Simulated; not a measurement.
The system is YbI2.

```
CELL_PARAMETERS angstrom
4.49570 0.00000 0.00000
-2.24785 3.89339 0.00000
0.00000 0.00000 7.69703
ATOMIC_POSITIONS crystal
Yb 0.00000 0.00000 0.00000
I 0.66667 0.33333 0.23088
I 0.33333 0.66667 0.76912
```

The cell comes from a database or a generator and needn't be the stable form of this composition.

- Program: an electronic-structure code
- Task: relaxation of cell and atoms
- Functional: PBEsol
- Potentials or basis: built-in PAW
- Cutoff: 420 eV (not typed: the program's choice for these potentials)
- k mesh: 7 × 7 × 4
- Occupations: fermi-dirac, width 0.05 eV
- Spin: collinear spin, ferromagnetic start
- Starting moments: [1.0, 0.0, 0.0] μB

At the start: volume 44.91 Å³/atom.

Where does the relaxation end?

It ends after 8 steps and the volume is 39.03 Å³/atom (-13.1 %); space group P-3m1 (No. 164, to 0.05 Å); moment 0.00 μB per cell.

The path:
```csv
step,energy change (eV),largest force (eV/Å),volume (Å³)
1,0.0000,0.1899,134.73
2,-0.0320,0.0079,129.50
3,-0.0414,0.0026,123.06
4,-0.0427,0.0076,123.02
5,-0.0490,0.0227,119.19
6,-0.0501,0.0086,117.13
7,-0.0504,0.0004,117.10
8,-0.0476,0.0003,117.10
```

Final structure:
```
CELL_PARAMETERS angstrom
4.35998 0.00000 0.00000
-2.17999 3.77585 0.00000
0.00000 0.00000 7.11321
ATOMIC_POSITIONS crystal
Yb 0.00000 0.00000 0.00000
I 0.66667 0.33333 0.25054
I 0.33333 0.66667 0.74946
```

Caveat: the plane-wave basis is chosen anew once the cell has moved, so the energies of steps on either side of that aren't comparable; this functional lacks dispersion, which binds the layers, so the pressure and a relaxed spacing across them are unreliable; without U or exact exchange the f levels are misplaced, which can shift volumes; the PAW data sets come from PBE, with cores solved anew for the run's functional, which leaves a small shift of forces and pressure; the starting moments weren't kept.

Time and hardware: the PBEsol cell relaxation behind this (3 atoms in its input) took 91 s of wall time on 2 threads of Intel Xeon Platinum 8259CL (Skylake/Cascade Lake), with a peak memory of 0.65 GiB. Command: `dft run input.yaml --threads 2 --pin off --max-ram 5632MiB --backend cpu --events-out ev --progress --plain --runs-dir out`. The host was shared, so the time is rough. The program was a development build.
